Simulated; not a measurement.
Clean, relaxed (111) surface of Al, space group Fm-3m (No. 225) (top face towards +c; atoms held fixed, by place in the list: 1, 2, 3, 4, 5, 6, 7, 8):

```
Al
1.0
     5.63242    0.00000    0.00000
    -2.81621    4.87782    0.00000
     0.00000    0.00000   23.89828
Al
16
Direct
  0.33333 0.16667 0.35567
  0.33333 0.66667 0.35567
  0.83333 0.16667 0.35567
  0.83333 0.66667 0.35567
  0.66667 0.33333 0.45189
  0.66667 0.83333 0.45189
  0.16667 0.33333 0.45189
  0.16667 0.83333 0.45189
  0.00000 0.50000 0.54755
  0.00000 0.00000 0.54755
  0.50000 0.50000 0.54755
  0.50000 0.00000 0.54755
  0.33333 0.66667 0.64503
  0.33333 0.16667 0.64503
  0.83333 0.66667 0.64503
  0.83333 0.16667 0.64503
```

All numbers below come from an electronic-structure code, DFT PBE+D3(BJ), scalar-relativistic, plane waves, PAW. Cutoff 420 eV; k points 6×6×1 on the computed 16-atom cell (Γ-centred); Gaussian smearing, width 0.10 eV; no spin polarisation. The cell repeats along c with a dipole correction in the vacuum.

HfCl3 is adsorbed on the top face, one adsorbate per 27.5 Å², and relaxed from 3 starting sites (fractions of a and b). The adsorption energy is E(slab + adsorbate) − E(slab) − E(free adsorbate, spin-polarised where open-shell). Heights count from the highest slab atom after relaxation. Δφ is the top face's. Δp counts per cell along +c. Bonded neighbours lie within 1.25 times the sum of covalent radii (1.35 for H) and, on that scale, within 12 % of the closest. With the adsorbate the cell is lengthened along c to keep the vacuum.

```tsv
start	ends at	E_ads (eV)	height (Å)	shortest contact	Δφ (eV)	Δp (e·Å)	whole?
top (Al) at (0.33, 0.67)	(0.33, 0.67), 1 bonded neighbour (Al)	-1.62	2.46	Hf–Al 2.77 Å	+0.99	-0.150	yes
hollow (Al-Al-Al) at (0.00, 0.00)	(0.00, 0.00), 3 bonded neighbours (Al)	-1.83	2.45	Hf–Al 3.02 Å	+1.28	-0.189	yes
bridge (Al-Al) at (0.08, 0.17)	(0.04, 0.05), 3 bonded neighbours (Al)	-2.12	2.39	Hf–Al 2.94 Å	+1.15	-0.179	yes
```

Among the sites tried, the lowest end comes from the bridge (Al-Al) at (0.08, 0.17) start; other sites may lie lower.

Each end is the local minimum or symmetric point that its start leads to. The slab is only 6.9 Å thick, so the energies aren't converged with thickness.

Spin polarisation was left out, and a magnetic state may lie lower.

Wall times, where recorded: PBE+D3(BJ) cell relaxation, 2.6 s on 2 threads; PBE+D3(BJ) relaxation (5 runs, 4 to 20 atoms), 33 s to 14 min each on 1 to 2 threads. They ran on various Intel Xeon processors (where recorded). Launch command of the longest: `dft run input.yaml --threads 2 --pin off --max-ram 5120MiB --backend cpu --events-out ev --progress --plain --runs-dir out`. The times give a sense of scale, and aren't a controlled comparison. Some hosts were shared, so the times are rough. The program was a development build.
